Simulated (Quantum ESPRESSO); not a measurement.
# InAs (F-43m) in Quantum ESPRESSO: equation of state

How stiff is InAs in PBE, and what volume does it want? The cell is scaled to several volumes.

Program: Quantum ESPRESSO 7.5. These are calculated values, not measurements. Logs are shortened: lines on timing, memory, paths and dates and some standing lists are left out, and cuts for length are marked.

## (1) Starting point

The structure is cubic, space group F-43m (No. 216). The conventional cell has a = 6.036 Å, b = 6.036 Å, c = 6.036 Å, α = 90.00°, β = 90.00°, γ = 90.00°. Around In (site symmetry -43m) lie 4 As at 2.61 Å. As (site symmetry -43m) has 4 In at 2.61 Å as nearest neighbours.

## (2) Single point, PBE, 25.84 Å³/atom

Input file pw.in:

```
&CONTROL
  calculation = 'scf'
  prefix = 'pwscf'
  outdir = './tmp'
  pseudo_dir = './pseudo'
  tprnfor = .true.
  tstress = .true.
  disk_io = 'nowf'
/
&SYSTEM
  ibrav = 0
  nat = 2
  ntyp = 2
  ecutwfc = 55
  ecutrho = 440
  nbnd = 15
  occupations = 'smearing'
  smearing = 'fd'
  degauss = 0.00367493
/
&ELECTRONS
  conv_thr = 4d-10
  electron_maxstep = 120
  mixing_beta = 0.5
/
ATOMIC_SPECIES
In   114.8180 In.pbe-dn-rrkjus_psl.0.2.2.UPF
As    74.9216 As.pbe-n-rrkjus_psl.0.2.UPF
CELL_PARAMETERS angstrom
   0.0000000000    2.9563908761    2.9563908761
   2.9563908761    0.0000000000    2.9563908761
   2.9563908761    2.9563908761    0.0000000000
ATOMIC_POSITIONS crystal
In     0.0000000000    0.0000000000    0.0000000000
As     0.7500000000    0.7500000000    0.7500000000
K_POINTS automatic
8 8 8 0 0 0
```

Potentials or basis: SSSP 1.3 efficiency PBE.

Launch:

```sh
OMP_NUM_THREADS=1 pw.x -in pw.in > pw.out
```

pw.out:

```text
This program is part of the open-source Quantum ESPRESSO suite
     for quantum simulation of materials; please cite
         "P. Giannozzi et al., J. Phys.:Condens. Matter 21 395502 (2009);
         "P. Giannozzi et al., J. Phys.:Condens. Matter 29 465901 (2017);
         "P. Giannozzi et al., J. Chem. Phys. 152 154105 (2020);
     in publications or presentations arising from this work. More details at

     file In.pbe-dn-rrkjus_psl.0.2.2.UPF: wavefunction(s)  5S renormalized
     Message from routine setup:
     using ibrav=0 with symmetry is DISCOURAGED, use correct ibrav instead

     Subspace diagonalization in iterative solution of the eigenvalue problem:
     a serial algorithm will be used

     G-vector sticks info
     --------------------
     sticks:   dense  smooth     PW     G-vecs:    dense   smooth      PW
     Sum        1891     955    283                54313    19195    3143

     Using Slab Decomposition

     bravais-lattice index     =            0
     lattice parameter (alat)  =       7.9009  a.u.
     unit-cell volume          =     348.7483 (a.u.)^3
     number of atoms/cell      =            2
     number of atomic types    =            2
     number of electrons       =        18.00
     number of Kohn-Sham states=           15
     kinetic-energy cutoff     =      55.0000  Ry
     charge density cutoff     =     440.0000  Ry
     scf convergence threshold =      4.0E-10
     mixing beta               =       0.5000
     number of iterations used =            8  plain     mixing
     Exchange-correlation= PBE
                           (   1   4   3   4   0   0   0)

     celldm(1)=   7.900885  celldm(2)=   0.000000  celldm(3)=   0.000000
     celldm(4)=   0.000000  celldm(5)=   0.000000  celldm(6)=   0.000000

     crystal axes: (cart. coord. in units of alat)
               a(1) = (   0.000000   0.707107   0.707107 )
               a(2) = (   0.707107   0.000000   0.707107 )
               a(3) = (   0.707107   0.707107   0.000000 )

     reciprocal axes: (cart. coord. in units 2 pi/alat)
               b(1) = ( -0.707107  0.707107  0.707107 )
               b(2) = (  0.707107 -0.707107  0.707107 )
               b(3) = (  0.707107  0.707107 -0.707107 )

     PseudoPot. # 1 for In read from file:
     In.pbe-dn-rrkjus_psl.0.2.2.UPF
     Pseudo is Ultrasoft + core correction, Zval = 13.0
     Generated using "atomic" code by A. Dal Corso  v.5.0.99 svn rev. 10869
     Using radial grid of 1241 points,  6 beta functions with:
                l(1) =   0
                l(2) =   0
                l(3) =   1
                l(4) =   1
                l(5) =   2
                l(6) =   2
     Q(r) pseudized with 0 coefficients

     PseudoPot. # 2 for As read from file:
     As.pbe-n-rrkjus_psl.0.2.UPF
     Pseudo is Ultrasoft + core correction, Zval =  5.0
     Generated using "atomic" code by A. Dal Corso  v.5.0.99 svn rev. 10869
     Using radial grid of 1209 points,  4 beta functions with:
                l(1) =   0
                l(2) =   0
                l(3) =   1
                l(4) =   1
     Q(r) pseudized with 0 coefficients

     atomic species   valence    mass     pseudopotential
     In               13.00   114.81800     In( 1.00)
     As                5.00    74.92160     As( 1.00)

     24 Sym. Ops. (no inversion) found

   Cartesian axes

     site n.     atom                  positions (alat units)
         1        In     tau(   1) = (   0.0000000   0.0000000   0.0000000  )
         2        As     tau(   2) = (   1.0606602   1.0606602   1.0606602  )

     number of k points=    29  Fermi-Dirac smearing, width (Ry)=  0.0037
                       cart. coord. in units 2pi/alat
        k(    1) = (   0.0000000   0.0000000   0.0000000), wk =   0.0039062
        k(    2) = (   0.0883883   0.0883883  -0.0883883), wk =   0.0312500
        k(    3) = (   0.1767767   0.1767767  -0.1767767), wk =   0.0312500
        k(    4) = (   0.2651650   0.2651650  -0.2651650), wk =   0.0312500
        k(    5) = (  -0.3535534  -0.3535534   0.3535534), wk =   0.0156250
        k(    6) = (   0.1767767   0.0000000   0.0000000), wk =   0.0234375
[... 21 lines left out ...]
        k(   28) = (  -0.7071068   0.1767767   0.0000000), wk =   0.0468750
        k(   29) = (  -0.7071068   0.3535534   0.0000000), wk =   0.0234375

     Dense  grid:    54313 G-vectors     FFT dimensions: (  54,  54,  54)

     Smooth grid:    19195 G-vectors     FFT dimensions: (  40,  40,  40)

     Initial potential from superposition of free atoms

     starting charge      17.9960, renormalised to      18.0000
     Starting wfcs are   13 randomized atomic wfcs +    2 random wfcs

     Self-consistent Calculation

     iteration #  1     ecut=    55.00 Ry     beta= 0.50
     Davidson diagonalization with overlap
     ethr =  1.00E-02,  avg # of iterations =  5.3

     Threshold (ethr) on eigenvalues was too large:
     Diagonalizing with lowered threshold

     Davidson diagonalization with overlap
     ethr =  4.09E-04,  avg # of iterations =  3.4

     total energy              =    -163.04633715 Ry
     estimated scf accuracy    <       0.07639147 Ry

     iteration #  2     ecut=    55.00 Ry     beta= 0.50
     Davidson diagonalization with overlap
     ethr =  4.24E-04,  avg # of iterations =  2.0

     total energy              =    -163.06174788 Ry
     estimated scf accuracy    <       0.00487054 Ry

     iteration #  3     ecut=    55.00 Ry     beta= 0.50
     Davidson diagonalization with overlap
     ethr =  2.71E-05,  avg # of iterations =  6.0

     total energy              =    -163.06255201 Ry
     estimated scf accuracy    <       0.00108000 Ry

     iteration #  4     ecut=    55.00 Ry     beta= 0.50
     Davidson diagonalization with overlap
     ethr =  6.00E-06,  avg # of iterations =  3.0

     total energy              =    -163.06266576 Ry
     estimated scf accuracy    <       0.00001904 Ry

     iteration #  5     ecut=    55.00 Ry     beta= 0.50
     Davidson diagonalization with overlap
     ethr =  1.06E-07,  avg # of iterations =  5.3

     total energy              =    -163.06269043 Ry
     estimated scf accuracy    <       0.00000539 Ry

     iteration #  6     ecut=    55.00 Ry     beta= 0.50
     Davidson diagonalization with overlap
     ethr =  2.99E-08,  avg # of iterations =  1.4

     total energy              =    -163.06269065 Ry
     estimated scf accuracy    <       0.00000104 Ry

     iteration #  7     ecut=    55.00 Ry     beta= 0.50
     Davidson diagonalization with overlap
     ethr =  5.78E-09,  avg # of iterations =  2.4

     total energy              =    -163.06269102 Ry
     estimated scf accuracy    <       0.00000005 Ry

     iteration #  8     ecut=    55.00 Ry     beta= 0.50
     Davidson diagonalization with overlap
     ethr =  2.51E-10,  avg # of iterations =  3.9

     total energy              =    -163.06269104 Ry
     estimated scf accuracy    <          8.2E-10 Ry

     iteration #  9     ecut=    55.00 Ry     beta= 0.50
     Davidson diagonalization with overlap
     ethr =  4.58E-12,  avg # of iterations =  4.6

     End of self-consistent calculation

          k = 0.0000 0.0000 0.0000 (  2421 PWs)   bands (ev):

    -7.1831  -7.1831  -7.1831  -7.0277  -7.0277  -4.9333   7.3879   7.3879
     7.3879   7.5474  11.3164  11.3164  11.3164  15.2325  17.2822

          k = 0.0884 0.0884-0.0884 (  2400 PWs)   bands (ev):

    -7.2097  -7.1757  -7.1757  -7.0278  -7.0278  -4.7513   5.5326   7.1722
     7.1722   8.7208  11.5405  11.6252  11.6252  16.0808  16.3319

          k = 0.1768 0.1768-0.1768 (  2418 PWs)   bands (ev):

    -7.2680  -7.1599  -7.1599  -7.0258  -7.0258  -4.2522   3.5543   6.7535
     6.7535   8.8089  12.0810  12.0810  12.7844  15.9424  16.0912

          k = 0.2652 0.2652-0.2652 (  2421 PWs)   bands (ev):

    -7.3200  -7.1477  -7.1477  -7.0201  -7.0201  -3.6042   1.9457   6.4197
     6.4197   8.5855  12.1423  12.1423  14.1335  15.9195  17.1518

          k =-0.3536-0.3536 0.3536 (  2392 PWs)   bands (ev):

    -7.3402  -7.1438  -7.1438  -7.0164  -7.0164  -3.2480   1.2587   6.2976
     6.2976   8.4902  12.0889  12.0889  14.3662  16.8584  18.5382

          k = 0.1768 0.0000 0.0000 (  2397 PWs)   bands (ev):

    -7.2255  -7.1686  -7.1686  -7.0337  -7.0232  -4.6916   5.5006   6.7920
     6.7920   9.3906  10.6036  12.1591  12.1591  15.0973  16.5173

          k = 0.2652 0.0884-0.0884 (  2417 PWs)   bands (ev):

    -7.2721  -7.1551  -7.1519  -7.0380  -7.0189  -4.2989   4.0260   6.3234
     6.3257   9.8041  10.7574  12.7446  12.8206  14.8875  17.1743

          k = 0.3536 0.1768-0.1768 (  2407 PWs)   bands (ev):

    -7.3194  -7.1443  -7.1381  -7.0351  -7.0146  -3.6874   2.4170   5.7710
     6.0342   9.6031  11.5206  12.9339  13.2065  16.0389  17.1351

          k =-0.2652-0.4419 0.4419 (  2410 PWs)   bands (ev):

    -7.3452  -7.1395  -7.1335  -7.0262  -7.0147  -3.1822   1.4157   5.3652
     6.0141   9.4576  11.6695  12.6816  14.5063  16.4475  18.0137

          k =-0.1768-0.3536 0.3536 (  2403 PWs)   bands (ev):

    -7.3377  -7.1400  -7.1375  -7.0227  -7.0201  -3.3062   1.6452   5.2353
     6.2654   9.4853  11.8600  12.4597  14.3868  16.6761  16.7606

          k =-0.0884-0.2652 0.2652 (  2409 PWs)   bands (ev):

    -7.2997  -7.1505  -7.1464  -7.0310  -7.0206  -3.9047   2.9169   5.4574
     6.7039   9.6293  12.0731  12.2116  12.9693  15.4496  16.7504

          k = 0.0000-0.1768 0.1768 (  2401 PWs)   bands (ev):

    -7.2477  -7.1674  -7.1602  -7.0319  -7.0238  -4.4637   4.4673   6.1569
     7.1201   9.4537  11.4465  11.7520  12.5718  15.3857  16.2417

          k = 0.3536 0.0000 0.0000 (  2413 PWs)   bands (ev):

    -7.3113  -7.1327  -7.1327  -7.0508  -7.0123  -4.0317   3.6348   5.8064
     5.8064   9.5940  10.3629  13.8830  13.8830  14.2574  17.9851

          k = 0.4419 0.0884-0.0884 (  2403 PWs)   bands (ev):

    -7.3486  -7.1198  -7.1158  -7.0554  -7.0077  -3.5213   2.5689   5.1423
     5.4789   9.6235  10.5910  13.5403  14.4050  16.1189  18.5235

          k =-0.1768-0.5303 0.5303 (  2405 PWs)   bands (ev):

    -7.3662  -7.1210  -7.1094  -7.0479  -7.0095  -2.9961   1.6591   4.3902
     5.4534   9.6752  11.8034  13.4461  14.1486  16.9691  18.8035

          k =-0.0884-0.4419 0.4419 (  2389 PWs)   bands (ev):

    -7.3603  -7.1278  -7.1144  -7.0349  -7.0199  -2.9106   1.5409   4.0037
     5.7358   9.8724  12.3907  13.6661  14.3003  15.7802  16.8427

          k = 0.0000-0.3536 0.3536 (  2395 PWs)   bands (ev):

    -7.3352  -7.1358  -7.1305  -7.0298  -7.0242  -3.3613   2.2032   4.2784
     6.2342  10.1448  12.5089  12.9306  12.9927  15.5765  17.5509

          k = 0.5303 0.0000 0.0000 (  2397 PWs)   bands (ev):

    -7.3824  -7.0956  -7.0956  -7.0700  -7.0014  -3.1523   2.0168   5.0865
     5.0865   8.9802   9.8025  15.7800  15.8296  15.8296  18.7435

          k =-0.0884-0.6187 0.6187 (  2401 PWs)   bands (ev):

    -7.3954  -7.0947  -7.0877  -7.0678  -7.0015  -2.7563   1.4665   4.4585
     4.9983   9.1739  10.1655  15.3822  15.9787  17.2124  19.1389

          k = 0.0000-0.5303 0.5303 (  2382 PWs)   bands (ev):

    -7.3840  -7.1099  -7.0943  -7.0539  -7.0104  -2.6446   1.3916   3.7809
     5.2394   9.4587  11.8149  15.0076  15.0704  15.5222  17.6421

          k =-0.7071 0.0000 0.0000 (  2402 PWs)   bands (ev):

    -7.4089  -7.0798  -7.0798  -7.0783  -6.9969  -2.6333   1.2436   4.8302
     4.8302   8.8064   9.4326  17.0661  17.1715  17.1715  19.2270

          k = 0.3536 0.1768 0.0000 (  2403 PWs)   bands (ev):

    -7.3138  -7.1406  -7.1346  -7.0430  -7.0147  -3.8449   3.0772   5.1784
     6.1772  10.4772  10.6816  12.5618  13.6197  15.3312  17.8542

          k =-0.2652-0.4419 0.6187 (  2404 PWs)   bands (ev):

    -7.3463  -7.1339  -7.1206  -7.0395  -7.0146  -3.2599   1.9813   4.5666
     5.7619  10.4341  11.4484  12.6511  14.1386  16.2237  18.0808

          k =-0.1768-0.3536 0.5303 (  2406 PWs)   bands (ev):

    -7.3584  -7.1328  -7.1156  -7.0339  -7.0171  -2.9455   1.4481   4.4066
     5.5658  10.3901  11.4223  13.3821  14.7375  15.6948  18.0946

          k =-0.1768-0.5303 0.7071 (  2403 PWs)   bands (ev):

    -7.3732  -7.1126  -7.1000  -7.0577  -7.0065  -3.0446   1.8844   4.5456
     5.0588  10.0330  10.5865  13.4043  15.8031  16.4107  19.0810

          k =-0.0884-0.4419 0.6187 (  2401 PWs)   bands (ev):

    -7.3779  -7.1186  -7.0950  -7.0495  -7.0127  -2.6986   1.4683   3.9752
     4.8924  10.3752  11.8457  13.1004  14.9392  16.3802  18.8443

          k = 0.0000-0.3536 0.5303 (  2399 PWs)   bands (ev):

    -7.3669  -7.1270  -7.1022  -7.0413  -7.0184  -2.8141   1.6009   3.8469
     5.2205  10.7102  12.2069  12.6436  14.9816  15.6601  17.4590

          k =-0.7071 0.1768 0.0000 (  2396 PWs)   bands (ev):

    -7.3957  -7.0992  -7.0873  -7.0622  -7.0044  -2.5982   1.3186   4.4634
     4.4856   9.8095  10.3685  15.0422  15.3688  17.6288  19.4815

          k =-0.7071 0.3536 0.0000 (  2400 PWs)   bands (ev):

    -7.3805  -7.1204  -7.0895  -7.0476  -7.0158  -2.5626   1.4034   4.1397
     4.2055  11.6984  11.8977  12.5909  13.5039  17.7618  19.5956

     the Fermi energy is     7.5039 ev

!    total energy              =    -163.06269104 Ry
     estimated scf accuracy    <          2.4E-10 Ry
     smearing contrib. (-TS)   =      -0.00002469 Ry
     internal energy E=F+TS    =    -163.06266635 Ry

     The total energy is F=E-TS. E is the sum of the following terms:
     one-electron contribution =     -60.73815985 Ry
     hartree contribution      =      43.58953506 Ry
     xc contribution           =     -56.97937239 Ry
     ewald contribution        =     -88.93466917 Ry

     convergence has been achieved in   9 iterations

     Forces acting on atoms (cartesian axes, Ry/au):

     atom    1 type  1   force =     0.00000000    0.00000000    0.00000000
     atom    2 type  2   force =    -0.00000000   -0.00000000   -0.00000000

     Total force =     0.000000     Total SCF correction =     0.000000

     Computing stress (Cartesian axis) and pressure

          total   stress  (Ry/bohr**3)                   (kbar)     P=       92.52
   0.00062895   0.00000000   0.00000000           92.52        0.00        0.00
   0.00000000   0.00062895   0.00000000            0.00       92.52        0.00
   0.00000000   0.00000000   0.00062895            0.00        0.00       92.52

=------------------------------------------------------------------------------=
   JOB DONE.
=------------------------------------------------------------------------------=
```

It took 17 s on 1 thread of Intel Xeon 6975P-C (Granite Rapids), shared host; peak memory 0.27 GiB.

What came out:

```yaml
Free_energy: -2218.5809 eV
Pressure: 9.3 GPa
Band_gap_on_the_k_mesh: 0.16 eV, direct
```

Caveat: spin-orbit coupling is left out, which moves the levels of the heavy elements.

## (3) Single point, PBE, 26.39 Å³/atom

Edit pw.in of step 2 so:

```diff
@@ -29,5 +29,5 @@
 CELL_PARAMETERS angstrom
-   0.0000000000    2.9563908761    2.9563908761
-   2.9563908761    0.0000000000    2.9563908761
-   2.9563908761    2.9563908761    0.0000000000
+   0.0000000000    2.9772112161    2.9772112161
+   2.9772112161    0.0000000000    2.9772112161
+   2.9772112161    2.9772112161    0.0000000000
 ATOMIC_POSITIONS crystal
```

Potentials or basis: SSSP 1.3 efficiency PBE.

Launch:

```sh
OMP_NUM_THREADS=1 pw.x -in pw.in > pw.out
```

Run time: 18 s. Hardware: 1 thread of Intel Xeon 6975P-C (Granite Rapids), shared host; peak memory 0.28 GiB.

The run converged. Its results:

* Free energy: -2218.6385 eV
* Pressure: 7.5 GPa
* Band gap on the k mesh: none (metal or under the smearing width)

## (4) Single point, PBE, 26.94 Å³/atom

Edit pw.in of step 3 so:

```diff
@@ -29,5 +29,5 @@
 CELL_PARAMETERS angstrom
-   0.0000000000    2.9772112161    2.9772112161
-   2.9772112161    0.0000000000    2.9772112161
-   2.9772112161    2.9772112161    0.0000000000
+   0.0000000000    2.9977443561    2.9977443561
+   2.9977443561    0.0000000000    2.9977443561
+   2.9977443561    2.9977443561    0.0000000000
 ATOMIC_POSITIONS crystal
```

Launch:

```sh
OMP_NUM_THREADS=1 pw.x -in pw.in > pw.out
```

It took 18 s on 1 thread of Intel Xeon 6975P-C (Granite Rapids), shared host; peak memory 0.29 GiB.

The run converged. Its results:

| Item | Value |
| --- | --- |
| Free energy | -2218.6844 eV |
| Pressure | 5.9 GPa |
| Band gap on the k mesh | none (metal or under the smearing width) |

## (5) Single point, PBE, 27.49 Å³/atom

Edit pw.in of step 4 so:

```diff
@@ -29,5 +29,5 @@
 CELL_PARAMETERS angstrom
-   0.0000000000    2.9977443561    2.9977443561
-   2.9977443561    0.0000000000    2.9977443561
-   2.9977443561    2.9977443561    0.0000000000
+   0.0000000000    3.0180000000    3.0180000000
+   3.0180000000    0.0000000000    3.0180000000
+   3.0180000000    3.0180000000    0.0000000000
 ATOMIC_POSITIONS crystal
```

Launch:

```sh
OMP_NUM_THREADS=1 pw.x -in pw.in > pw.out
```

It took 18 s on 1 thread of Intel Xeon 6975P-C (Granite Rapids), shared host; peak memory 0.28 GiB.

The run converged. Its results:

* Free energy: -2218.7199 eV
* Pressure: 4.4 GPa
* Band gap on the k mesh: none (metal or under the smearing width)

## (6) Single point, PBE, 28.04 Å³/atom

Edit pw.in of step 5 so:

```diff
@@ -29,5 +29,5 @@
 CELL_PARAMETERS angstrom
-   0.0000000000    3.0180000000    3.0180000000
-   3.0180000000    0.0000000000    3.0180000000
-   3.0180000000    3.0180000000    0.0000000000
+   0.0000000000    3.0379873375    3.0379873375
+   3.0379873375    0.0000000000    3.0379873375
+   3.0379873375    3.0379873375    0.0000000000
 ATOMIC_POSITIONS crystal
```

Potentials or basis: SSSP 1.3 efficiency PBE.

Launch:

```sh
OMP_NUM_THREADS=1 pw.x -in pw.in > pw.out
```

Run time: 21 s. Hardware: 1 thread of Intel Xeon 6975P-C (Granite Rapids), shared host; peak memory 0.27 GiB.

It converged, with:

```yaml
Free_energy: -2218.7458 eV
Pressure: 3.1 GPa
Band_gap_on_the_k_mesh: none (metal or under the smearing width)
```

## (7) Single point, PBE, 28.59 Å³/atom

Edit pw.in of step 6 so:

```diff
@@ -29,5 +29,5 @@
 CELL_PARAMETERS angstrom
-   0.0000000000    3.0379873375    3.0379873375
-   3.0379873375    0.0000000000    3.0379873375
-   3.0379873375    3.0379873375    0.0000000000
+   0.0000000000    3.0577150807    3.0577150807
+   3.0577150807    0.0000000000    3.0577150807
+   3.0577150807    3.0577150807    0.0000000000
 ATOMIC_POSITIONS crystal
```

Launch:

```sh
OMP_NUM_THREADS=1 pw.x -in pw.in > pw.out
```

It took 19 s on 1 thread of Intel Xeon 6975P-C (Granite Rapids), shared host; peak memory 0.28 GiB.

Results (log left out):

```yaml
Free_energy: -2218.7632 eV
Pressure: 1.9 GPa
Band_gap_on_the_k_mesh: none (metal or under the smearing width)
```

## (8) Single point, PBE, 29.14 Å³/atom

Edit pw.in of step 7 so:

```diff
@@ -29,5 +29,5 @@
 CELL_PARAMETERS angstrom
-   0.0000000000    3.0577150807    3.0577150807
-   3.0577150807    0.0000000000    3.0577150807
-   3.0577150807    3.0577150807    0.0000000000
+   0.0000000000    3.0771914981    3.0771914981
+   3.0771914981    0.0000000000    3.0771914981
+   3.0771914981    3.0771914981    0.0000000000
 ATOMIC_POSITIONS crystal
```

Launch:

```sh
OMP_NUM_THREADS=1 pw.x -in pw.in > pw.out
```

Run time: 21 s. Hardware: 1 thread of Intel Xeon 6975P-C (Granite Rapids), shared host; peak memory 0.29 GiB.

The run converged. Its results:

```yaml
Free_energy: -2218.7730 eV
Pressure: 0.9 GPa
Band_gap_on_the_k_mesh: none (metal or under the smearing width)
```

## (9) Equation of state, PBE

Potentials or basis: SSSP 1.3 efficiency PBE.

No new run: the results of the series are fitted here.

What came out:

| Item | Value |
| --- | --- |
| Equilibrium volume | 29.65 Å³/atom (rough: see the caveat) |
| Bulk modulus | 49 GPa (rough) |

Energy against volume, from the lowest point:
```
volume (Å³/atom)  energy (meV/atom)
          25.840              96.04
          26.389              67.26
          26.939              44.30
          27.489              26.58
          28.039              13.61
          28.588               4.89
          29.138               0.00
```

Caveat: the minimum lies near or beyond the end of the volumes run.
